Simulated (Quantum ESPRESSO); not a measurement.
HgS:

```
Hg S
1.0
     0.00000    2.79076    2.79076
     2.79076    0.00000    2.79076
     2.79076    2.79076    0.00000
Hg S
1 1
Cartesian
  0.0000 0.0000 0.0000
  2.7908 2.7908 2.7908
```

Measurements of this composition are mostly on another form, of space group No. 152.

```yaml
Program: Quantum ESPRESSO 7.5
Task: phonons
Functional: PBEsol
Potentials_or_basis: GBRV 1.5 PBEsol
Cutoff: 612 eV
Density_cutoff: 4898 eV
k_mesh: 8 × 8 × 8
Occupations: methfessel-paxton, width 0.2 eV
Spin: no spin polarisation
Mixing_beta: 0.5
Most_SCF_iterations: 120
SCF_threshold: 4e-10 Ry
```

The cell and the atoms were relaxed first, to 20.30 Å³/atom (a = 3.858 Å, b = 3.858 Å, c = 3.858 Å, α = 60.00°, β = 60.00°, γ = 60.00°), and the response was taken there.

Task: What is the highest optical frequency at the zone centre?

Result: 150 cm⁻¹, a mode of symmetry T1u (IR).

Optical modes at Γ, degenerate ones joined:
| cm⁻¹ | components | symmetry | active in |
| --- | --- | --- | --- |
| 150 | 3 | T1u | IR |

Cost: the PBEsol phonon run behind this needed 2.3 min on one thread of AMD EPYC 9R14 (Zen 4). The host was shared with other jobs.
